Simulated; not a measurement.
AlGaN2: a jump of H

Method: DFT PBE, scalar-relativistic, plane waves, PAW. Settings: 420 eV cutoff, 2×2×2 k-mesh, shifted by half a step, Gaussian smearing of 0.02 eV, no spin polarisation.

Host crystal, relaxed:

```
Al Ga N
1.0
     3.17222    0.00000    0.00000
    -1.58611    2.74722    0.00000
     0.00000    0.00000    5.14278
Al Ga N
1 1 2
Direct
  0.00000 0.00000 0.99930
  0.66667 0.33333 0.49727
  0.66667 0.33333 0.11166
  0.00000 0.00000 0.62817
```

In a supercell of 16 host sites with charge +1, interstitial H hops to an equivalent place, moving 3.17 Å between the relaxed ends. Climbing-image nudged elastic band at fixed cell with images 0 (start) to 4 (end), the path measured over all atoms, converged to 0.05 eV/Å; the order of the saddle wasn't checked, and the small cell leaves errors of about a tenth of an eV. Zero-point motion and tunnelling, which matter for H, are left out.

Supercell rows in host cell vectors: 0 -1 1; 0 -1 -1; 2 2 0. H was set at (0.312, 0.625, 0.292) of the host cell.

At the relaxed start H has 1 N at 1.02 Å.

(1) What barrier does the band give, and what surrounds the atom at the top?

Answers

(1) 0.97 eV at image 2, where H has 2 N at 1.44 Å, 1 Al at 1.74 Å.

Cost: 1 run of about 3.3 core-minutes, on Arm Neoverse V1 (shared hosts).